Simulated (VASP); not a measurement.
# TaN (P6_3/mmc) in VASP: further runs

The runs below take TaN through single point, with LDA+U.

Everything below comes from runs of VASP 6.6.1. Logs are shortened: lines on timing, memory, paths and dates and some standing lists are left out, and cuts for length are marked.

## Step 1: The structure

The structure is hexagonal, space group P6_3/mmc (No. 194). Conventional cell: a = 3.048 Å, b = 3.048 Å, c = 4.918 Å, α = 90.00°, β = 90.00°, γ = 120.00°. Around Ta (site symmetry -3m) lie 6 N at 2.15 Å and 2 Ta at 2.46 Å. N (site symmetry -6m2) has 6 Ta at 2.15 Å as nearest neighbours.

## Step 2: Single point, LDA+U, collinear spin, random start

Contents of INCAR:

```
SYSTEM = TaN
PREC = Accurate ; ENCUT = 520
EDIFF = 1E-6 ; ISMEAR = 0
SIGMA = 0.05 ; LREAL = .FALSE.
LASPH = .TRUE. ; NELM = 60
ALGO = Fast ; ISIF = 2
LWAVE = .FALSE. ; LCHARG = .TRUE.
ISPIN = 2 ; MAGMOM = 0.42 -0.44 0 0
LORBIT = 11 ; LMAXMIX = 4
LDAU = .TRUE. ; LDAUTYPE = 2
LDAUL = 2 -1 ; LDAUU = 2 0
LDAUJ = 0 0 ; LDAUPRINT = 1
GGA = CA ; LELF = .TRUE.
LVHAR = .TRUE. ; NBANDS = 28
```

Contents of KPOINTS:

```
regular mesh
0
G
  7 7 4
  0 0 0
```

Contents of POSCAR:

```
TaN
1.0
    3.0480018400      0.0000000000      0.0000000000
   -1.5240009200      2.6396470300      0.0000000000
    0.0000000000      0.0000000000      4.9179997800
Ta N
2 2
Direct
    0.0000000000      0.0000000000      0.0000000000
    0.0000000000      0.0000000000      0.5000000000
    0.3333333333      0.6666666667      0.2500000000
    0.6666666667      0.3333333333      0.7500000000
```

Potentials or basis: VASP PAW LDA potentials, release 64 (Ta_pv, N).

On the command line:

```
cat potpaw_LDA.64/Ta_pv/POTCAR potpaw_LDA.64/N/POTCAR > POTCAR
mpirun -np 1 vasp_std > vasp.out
```

OUTCAR:

```text
SYSTEM = TaN
   PREC = Accurate
   ENCUT = 520
   EDIFF = 1E-6
   ISMEAR = 0
   LREAL = .FALSE.
   LASPH = .TRUE.
   NELM = 60
   ISIF = 2
   ISPIN = 2
   LORBIT = 11
   GGA = CA

 ion  position               nearest neighbor table
   1  0.000  0.000  0.000-   3 2.15   4 2.15   4 2.15   3 2.15   4 2.15   3 2.15   2 2.46   2 2.46

   2  0.000  0.000  0.500-   3 2.15   4 2.15   4 2.15   3 2.15   4 2.15   3 2.15   1 2.46   1 2.46

   3  0.333  0.667  0.250-   1 2.15   2 2.15   1 2.15   2 2.15   1 2.15   2 2.15
   4  0.667  0.333  0.750-   1 2.15   2 2.15   1 2.15   2 2.15   1 2.15   2 2.15

  LATTYP: Found a hexagonal cell.
 ALAT       =     3.0480018400
 C/A-ratio  =     1.6135160142

  Lattice vectors:

 A1 = (   3.0480018400,   0.0000000000,   0.0000000000)
 A2 = (  -1.5240009200,   2.6396470300,   0.0000000000)
 A3 = (   0.0000000000,   0.0000000000,   4.9179997800)

Analysis of symmetry for initial positions (statically):
=====================================================================
 Subroutine PRICEL returns:
 Original cell was already a primitive cell.

 Routine SETGRP: Setting up the symmetry group for a
 hexagonal supercell.

 Subroutine GETGRP returns: Found 24 space group operations
 (whereof 12 operations were pure point group operations)
 out of a pool of 24 trial point group operations.

The static configuration has the point symmetry D_3d.
 The point group associated with its full space group is D_6h.

Analysis of symmetry for dynamics (positions and initial velocities):
=====================================================================
 Subroutine PRICEL returns:
 Original cell was already a primitive cell.

 Routine SETGRP: Setting up the symmetry group for a
 hexagonal supercell.

 Subroutine GETGRP returns: Found 24 space group operations
 (whereof 12 operations were pure point group operations)
 out of a pool of 24 trial point group operations.

The dynamic configuration has the point symmetry D_3d.
 The point group associated with its full space group is D_6h.

Analysis of structural, dynamic, and magnetic symmetry:
=====================================================================
 Subroutine PRICEL returns:
 Original cell was already a primitive cell.

 Routine SETGRP: Setting up the symmetry group for a
 hexagonal supercell.

 Subroutine GETGRP returns: Found 12 space group operations
 (whereof 12 operations were pure point group operations)
 out of a pool of 24 trial point group operations.

The overall configuration has the point symmetry D_3d.

 Subroutine INISYM returns: Found 12 space group operations
 (whereof 12 operations are pure point group operations),
 and found     1 'primitive' translations

----------------------------------------------------------------------------------------

                                     Primitive cell

  volume of cell :      39.5685

  direct lattice vectors                    reciprocal lattice vectors
     3.048001840  0.000000000  0.000000000     0.328083791  0.189419265  0.000000000
    -1.524000920  2.639647030  0.000000000     0.000000000  0.378838530  0.000000000
     0.000000000  0.000000000  4.917999780     0.000000000  0.000000000  0.203334698

  length of vectors
     3.048001840  3.048001845  4.917999780     0.378838530  0.378838530  0.203334698

[... 151 lines left out ...]

  o =  0.2274  v =  0.9623  0.0000  0.0000 -0.2720 -0.0000  0.0000  0.0000  0.0000  0.0000  0.0000      0.0000  0.0000  0.0000  0.0000  0.0000  0.0000  0.0000  0.0000  0.0000  0.0000
  o =  0.2274  v = -0.0000  0.2720  0.0000  0.0000 -0.9623  0.0000  0.0000  0.0000  0.0000  0.0000      0.0000  0.0000  0.0000  0.0000  0.0000  0.0000  0.0000  0.0000  0.0000  0.0000
  o =  0.2274  v =  0.0000  0.0000  0.0000  0.0000  0.0000  0.9622  0.0000  0.0000 -0.2723 -0.0000      0.0000  0.0000  0.0000  0.0000  0.0000  0.0000  0.0000  0.0000  0.0000  0.0000
  o =  0.2274  v =  0.0000  0.0000  0.0000  0.0000  0.0000 -0.0000  0.2723  0.0000  0.0000 -0.9622      0.0000  0.0000  0.0000  0.0000  0.0000  0.0000  0.0000  0.0000  0.0000  0.0000
  o =  0.2680  v = -0.2720 -0.0000  0.0000 -0.9623 -0.0000  0.0000  0.0000  0.0000  0.0000  0.0000      0.0000  0.0000  0.0000  0.0000  0.0000  0.0000  0.0000  0.0000  0.0000  0.0000
  o =  0.2680  v =  0.0000 -0.9623  0.0000  0.0000 -0.2720  0.0000  0.0000  0.0000  0.0000  0.0000      0.0000  0.0000  0.0000  0.0000  0.0000  0.0000  0.0000  0.0000  0.0000  0.0000
  o =  0.2680  v =  0.0000  0.0000  0.0000  0.0000  0.0000 -0.2723 -0.0000  0.0000 -0.9622 -0.0000      0.0000  0.0000  0.0000  0.0000  0.0000  0.0000  0.0000  0.0000  0.0000  0.0000
  o =  0.2680  v =  0.0000  0.0000  0.0000  0.0000  0.0000  0.0000 -0.9622  0.0000  0.0000 -0.2723      0.0000  0.0000  0.0000  0.0000  0.0000  0.0000  0.0000  0.0000  0.0000  0.0000
  o =  0.3802  v = -0.0000 -0.0000 -1.0000  0.0000 -0.0000  0.0000  0.0000  0.0000  0.0000  0.0000      0.0000  0.0000  0.0000  0.0000  0.0000  0.0000  0.0000  0.0000  0.0000  0.0000
  o =  0.3802  v =  0.0000  0.0000  0.0000  0.0000  0.0000 -0.0000 -0.0000 -1.0000  0.0000 -0.0000      0.0000  0.0000  0.0000  0.0000  0.0000  0.0000  0.0000  0.0000  0.0000  0.0000

atom =   2  type =  1  l = 2

 onsite density matrix

spin component  1

  0.2304  0.0000  0.0000 -0.0106 -0.0000
  0.0000  0.2650 -0.0000 -0.0000 -0.0106
  0.0000 -0.0000  0.3802  0.0000  0.0000
 -0.0106 -0.0000  0.0000  0.2650  0.0000
 -0.0000 -0.0106  0.0000  0.0000  0.2304

spin component  2

  0.2304  0.0000  0.0000 -0.0106 -0.0000
  0.0000  0.2650 -0.0000 -0.0000 -0.0106
  0.0000 -0.0000  0.3802  0.0000  0.0000
 -0.0106 -0.0000  0.0000  0.2650  0.0000
 -0.0000 -0.0106  0.0000  0.0000  0.2304

 occupancies and eigenvectors

  o =  0.2274  v =  0.0000  0.0000  0.0000  0.0000  0.0000  0.9623 -0.0000  0.0000  0.2720 -0.0000      0.0000  0.0000  0.0000  0.0000  0.0000  0.0000  0.0000  0.0000  0.0000  0.0000
  o =  0.2274  v =  0.0000  0.0000  0.0000  0.0000  0.0000  0.0000  0.2720 -0.0000  0.0000  0.9623      0.0000  0.0000  0.0000  0.0000  0.0000  0.0000  0.0000  0.0000  0.0000  0.0000
  o =  0.2274  v =  0.9622 -0.0000  0.0000  0.2723 -0.0000  0.0000  0.0000  0.0000  0.0000  0.0000      0.0000  0.0000  0.0000  0.0000  0.0000  0.0000  0.0000  0.0000  0.0000  0.0000
  o =  0.2274  v =  0.0000  0.2723 -0.0000  0.0000  0.9622  0.0000  0.0000  0.0000  0.0000  0.0000      0.0000  0.0000  0.0000  0.0000  0.0000  0.0000  0.0000  0.0000  0.0000  0.0000
  o =  0.2680  v =  0.0000  0.0000  0.0000  0.0000  0.0000 -0.2720 -0.0000 -0.0000  0.9623  0.0000      0.0000  0.0000  0.0000  0.0000  0.0000  0.0000  0.0000  0.0000  0.0000  0.0000
  o =  0.2680  v =  0.0000  0.0000  0.0000  0.0000  0.0000  0.0000 -0.9623 -0.0000 -0.0000  0.2720      0.0000  0.0000  0.0000  0.0000  0.0000  0.0000  0.0000  0.0000  0.0000  0.0000
  o =  0.2680  v = -0.2723 -0.0000 -0.0000  0.9622  0.0000  0.0000  0.0000  0.0000  0.0000  0.0000      0.0000  0.0000  0.0000  0.0000  0.0000  0.0000  0.0000  0.0000  0.0000  0.0000
  o =  0.2680  v =  0.0000 -0.9622 -0.0000 -0.0000  0.2723  0.0000  0.0000  0.0000  0.0000  0.0000      0.0000  0.0000  0.0000  0.0000  0.0000  0.0000  0.0000  0.0000  0.0000  0.0000
  o =  0.3802  v =  0.0000  0.0000  0.0000  0.0000  0.0000 -0.0000  0.0000 -1.0000  0.0000 -0.0000      0.0000  0.0000  0.0000  0.0000  0.0000  0.0000  0.0000  0.0000  0.0000  0.0000
  o =  0.3802  v = -0.0000  0.0000 -1.0000 -0.0000 -0.0000  0.0000  0.0000  0.0000  0.0000  0.0000      0.0000  0.0000  0.0000  0.0000  0.0000  0.0000  0.0000  0.0000  0.0000  0.0000

 number of electron      32.0000002 magnetization      -0.0000007

 Free energy of the ion-electron system (eV)
  ---------------------------------------------------
  ext. energy  EPLUGINS =         0.00000000
  ---------------------------------------------------
  free energy    TOTEN  =       -42.38801506 eV

  energy without entropy =      -42.38570126  energy(sigma->0) =      -42.38685816

 E-fermi :  10.0288     XC(G=0): -13.9784

 val. band max:       10.0283056852   @ k =   0.4286   0.1429   0.2500
 cond. band min:      10.0633254127   @ k =   0.0000   0.0000   0.5000
 fundamental gap:      0.0350197275
 Fermi energy:        10.0287982734

 spin component 1

 k-point     1 :       0.0000    0.0000    0.0000
  band No.  band energies     occupation
      1     -27.3591      1.00000
      2     -25.5141      1.00000
      3     -25.5141      1.00000
      4     -25.1339      1.00000
      5     -25.1339      1.00000
      6     -24.2958      1.00000
[... 1481 lines left out ...]
     27      21.5379      0.00000
     28      21.5403      0.00000

 [... further k-points ...]

------------------------ aborting loop because EDIFF is reached ----------------------------------------

  FORCE on cell =-STRESS in cart. coord.  units (eV):
  Direction    XX          YY          ZZ          XY          YZ          ZX
  --------------------------------------------------------------------------------------
  -------------------------------------------------------------------------------------
  Total        5.2966375      5.2966375     26.8943701     -0.0000000      0.0000000     -0.0000000
  in kB      214.4673802    214.4673811   1088.9861899     -0.0000000      0.0000000     -0.0000000
  external PRESSURE =     505.9736504 kB  Pullay stress =       0.0000000 kB

 VOLUME and BASIS-vectors are now :
 -----------------------------------------------------------------------------
  energy-cutoff  :      520.00
  volume of cell :       39.57
      direct lattice vectors                 reciprocal lattice vectors
     3.048001840  0.000000000  0.000000000     0.328083791  0.189419265  0.000000000
    -1.524000920  2.639647030  0.000000000     0.000000000  0.378838530  0.000000000
     0.000000000  0.000000000  4.917999780     0.000000000  0.000000000  0.203334698

 POSITION                                       TOTAL-FORCE (eV/Angst)
 -----------------------------------------------------------------------------------
      0.00000      0.00000      0.00000        -0.000000      0.000000      0.000000
      0.00000      0.00000      2.45900        -0.000000      0.000000      0.000000
     -0.00000      1.75976      1.22950         0.000000      0.000000      0.000002
      1.52400      0.87988      3.68850        -0.000000     -0.000000     -0.000002
 -----------------------------------------------------------------------------------
    total drift:                               -0.000000      0.000000      0.000000

  FREE ENERGIE OF THE ION-ELECTRON SYSTEM (eV)
  ---------------------------------------------------
  free  energy   TOTEN  =       -42.3880150605 eV

  energy  without entropy=      -42.3857012564  energy(sigma->0) =      -42.38685816

 total charge

# of ion       s       p       d       tot
------------------------------------------
    1        0.336   6.304   2.683   9.323
    2        0.336   6.304   2.683   9.323
    3        1.226   2.571   0.000   3.797
    4        1.226   2.571   0.000   3.797
--------------------------------------------------
tot          3.122  17.751   5.366  26.239

 magnetization (x)

# of ion       s       p       d       tot
------------------------------------------
    1        0.000   0.000  -0.000  -0.000
    2       -0.000  -0.000   0.000   0.000
    3       -0.000   0.000   0.000   0.000
    4       -0.000   0.000   0.000   0.000
--------------------------------------------------
tot         -0.000   0.000  -0.000   0.000
```

Run time: 34 s. Hardware: 1 thread of Intel Xeon Platinum 8488C (Sapphire Rapids), shared host; peak memory 0.17 GiB.

Results:

```yaml
Free_energy: -42.3880 eV
Pressure: 50.6 GPa
Band_gap_on_the_k_mesh: none (metal or under the smearing width)
Net_moment: 0.00 μB per cell
Valence_electrons_inside_the_program's_atomic_spheres: Ta 9.32; N 3.80
```

Eigenvalues of the final occupation matrices:
```tsv
site	spin	trace	eigenvalues
site 1 d	1	1.37	0.23 0.23 0.27 0.27 0.38
site 1 d	2	1.37	0.23 0.23 0.27 0.27 0.38
site 2 d	1	1.37	0.23 0.23 0.27 0.27 0.38
site 2 d	2	1.37	0.23 0.23 0.27 0.27 0.38
```

Caveat: the pressure on the cell as given is tens of GPa. The state reached can hang on the start; a lower one may exist.

(Continued in part 2 of 2.)
